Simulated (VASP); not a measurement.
Set up this calculation in VASP 6.6.1, as the native input.

```yaml
Task: relaxation of cell and atoms
Functional: PBE
Potentials_or_basis: VASP PAW PBE potentials, release 64 (Al, O)
Cutoff: 600 eV
k_mesh: 5 × 5 × 5
Occupations: fermi-dirac, width 0.05 eV
Spin: no spin polarisation
Further_INCAR_settings: ALGO = Normal; EDIFF = 1e-06; IBRION = 2; EDIFFG = -0.01; NSW = 40; ISIF = 3
```

The structure of Al2O3 lies in POSCAR:

```
Al2O3
1.0
    2.3988000139      1.3849478338      4.4627087000
   -2.3988000139      1.3849478338      4.4627087000
    0.0000000000     -2.7698956675      4.4627087000
Al O
4 6
Direct
    0.6931981500      0.6931981500      0.6931981500
    0.3068018500      0.3068018500      0.3068018500
    0.5000000000      0.5000000000      0.5000000000
    0.0000000000      0.0000000000      0.0000000000
    0.1079725200      0.3960377100      0.7203614700
    0.2796385300      0.8920274800      0.6039622900
    0.6039622900      0.2796385300      0.8920274800
    0.3960377100      0.7203614700      0.1079725200
    0.7203614700      0.1079725200      0.3960377100
    0.8920274800      0.6039622900      0.2796385300
```

Measurements of this composition are mostly on another form, of space group No. 167.

These files were run (other wordings do the same):

INCAR

```
PREC = Accurate
ENCUT = 600
EDIFF = 1E-6
ISMEAR = -1
SIGMA = 0.05
LREAL = F
LASPH = T
NELM = 60
ALGO = Normal
ISIF = 3
LWAVE = F
LCHARG = F
GGA = PE
IBRION = 2
NSW = 40
EDIFFG = -0.01
PSTRESS = 0
```

KPOINTS

```
regular mesh
0
Gamma
  5 5 5
```

Potentials or basis: VASP PAW PBE potentials, release 64 (Al, O).

The run is started by

```console
$ cat potpaw_PBE.64/Al/POTCAR potpaw_PBE.64/O/POTCAR > POTCAR
$ mpirun -np 1 vasp_std > vasp.out
```

Results of the run:

| Item | Value |
| --- | --- |
| Relaxed volume | 9.19 Å³/atom |
| Relaxed cell | a = 5.314 Å, b = 5.314 Å, c = 5.314 Å, α = 54.27°, β = 54.27°, γ = 54.27° |
| Space group after relaxing (to 0.05 Å) | R-3 (No. 148) |
| Energy gained by relaxing | 7.0 meV/atom |
| Ionic steps | 10 |
| Pressure after relaxing | 0.0 GPa |
| Largest force after relaxing | 0.010 eV/Å |
| Band gap on the k mesh | 5.68 eV, indirect (least direct gap 5.69 eV) |

Caveat: an odd mesh through Γ misses points on the zone boundary, where band edges often lie.

It took 3.8 min on 1 thread of Intel(R) Xeon(R) 6975P-C (Granite Rapids) (shared host), peak memory 0.28 GiB.
